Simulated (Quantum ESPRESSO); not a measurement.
## Moving the choice of potentials or basis in NbRu

The cell as given:

```xyz
2
Lattice="3.0000 0.0000 0.0000 0.0000 3.0000 0.0000 0.0000 0.0000 3.3800" Properties=species:S:1:pos:R:3 pbc="T T T"
Ru    1.5000    1.5000    1.6900
Nb    0.0000    0.0000    0.0000
```

Kept alike: task relaxation of cell and atoms; functional PBEsol; k mesh 9 × 9 × 8; occupations fermi-dirac, width 0.05 eV; no spin polarisation. Program: Quantum ESPRESSO. Cutoffs run from 612 to 1143 eV. The mesh is that of the run's cell of 2 atoms. No spin-orbit coupling.

| choice of potentials or basis | volume (Å³/atom) | first edge of the run's cell (Å) | third edge of the run's cell (Å) |
| --- | --- | --- | --- |
| GBRV 1.5 PBEsol | 15.446 | 3.033 | 3.358 |
| PseudoDojo 0.4 SR PBEsol stringent | 15.501 | 3.036 | 3.364 |
| PseudoDojo 0.4.1 SR PBEsol standard | 15.501 | 3.036 | 3.364 |

The relaxations keep at least the cell's symmetry (P4/mmm). For a metal such a mesh leaves the last digits unconverged. Relaxations stop with a little pressure left, so the last digits of a volume or edge aren't settled.

The volume runs from 15.446 (GBRV 1.5 PBEsol) to 15.501 Å³/atom (PseudoDojo 0.4 SR PBEsol stringent; PseudoDojo 0.4.1 SR PBEsol standard). The first edge of the run's cell runs from 3.033 (GBRV 1.5 PBEsol) to 3.036 Å (PseudoDojo 0.4 SR PBEsol stringent; PseudoDojo 0.4.1 SR PBEsol standard). The third edge of the run's cell runs from 3.358 (GBRV 1.5 PBEsol) to 3.364 Å (PseudoDojo 0.4 SR PBEsol stringent; PseudoDojo 0.4.1 SR PBEsol standard).

Time and hardware: 3 timed runs behind this (PBEsol cell relaxation; inputs of 2 atoms) needed 51 s to 1.7 min of wall time each, on 2 MPI ranks of Intel Xeon 6975P-C (Granite Rapids). Launch command: `OMP_NUM_THREADS=1 mpirun -n 2 pw.x -nk 2 -in pw.in > pw.out`. The hosts were shared, so the times are rough. The version of Quantum ESPRESSO was 7.5.
